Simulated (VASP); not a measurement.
Wanted: the native input for a VASP 6.6.1 run.

```
Task                   : single point
Functional             : BLYP
Potentials or basis    : VASP PAW PBE potentials, release 64 (Sc_sv, Si)
Cutoff                 : 520 eV
k mesh                 : 5 × 5 × 5
Occupations            : methfessel-paxton, width 0.1 eV
Spin                   : no spin polarisation
Dipole correction      : no
Further INCAR settings : ALGO = Fast; EDIFF = 1e-07; NBANDS = 16
```

The structure of ScSi2 lies in POSCAR:

```
ScSi2
1.0
    3.6600000000      0.0000000000      0.0000000000
   -1.8300000000      3.1696529779      0.0000000000
    0.0000000000      0.0000000000      3.8700000000
Sc Si
1 2
Direct
    0.0013445236     -0.0058552151      0.0019901809
    0.6641308671      0.3372590020      0.4968599483
    0.3323439526      0.6716747905      0.4977870801
```

These files were run (other wordings do the same):

INCAR

```
SYSTEM = ScSi2
PREC = Accurate
ENCUT = 520
EDIFF = 1E-7
ISMEAR = 1
SIGMA = 0.1
LREAL = .FALSE.
LASPH = .TRUE.
NELM = 80
ALGO = Fast
ISIF = 2
LWAVE = .FALSE.
LCHARG = .FALSE.
GGA = B5
ALDAX = 1.0
AGGAX = 1.0
AGGAC = 1.0
ALDAC = 0.0
NBANDS = 16
```

KPOINTS

```
Automatic mesh
0
G
  5 5 5
  0 0 0
```

Potentials or basis: VASP PAW PBE potentials, release 64 (Sc_sv, Si).

Run with:

```bash
$ cat potpaw_PBE.64/Sc_sv/POTCAR potpaw_PBE.64/Si/POTCAR > POTCAR
$ mpirun -np 1 vasp_std > vasp.out
```

Results of the run:

```
Pressure               : 29.8 GPa
Largest force          : 0.256 eV/Å
Band gap on the k mesh : none (metal or under the smearing width)
```

Caveat: the k mesh is coarse (spacing up to 0.40 Å⁻¹), so the values aren't converged; the pressure on the cell as given is tens of GPa; the PAW data sets were made with another functional, which shifts forces and pressure a little.

Wall time 52 s on 1 thread of AMD EPYC 9R45 96-Core Processor (Zen 5), on a shared host, peak memory 0.15 GiB.
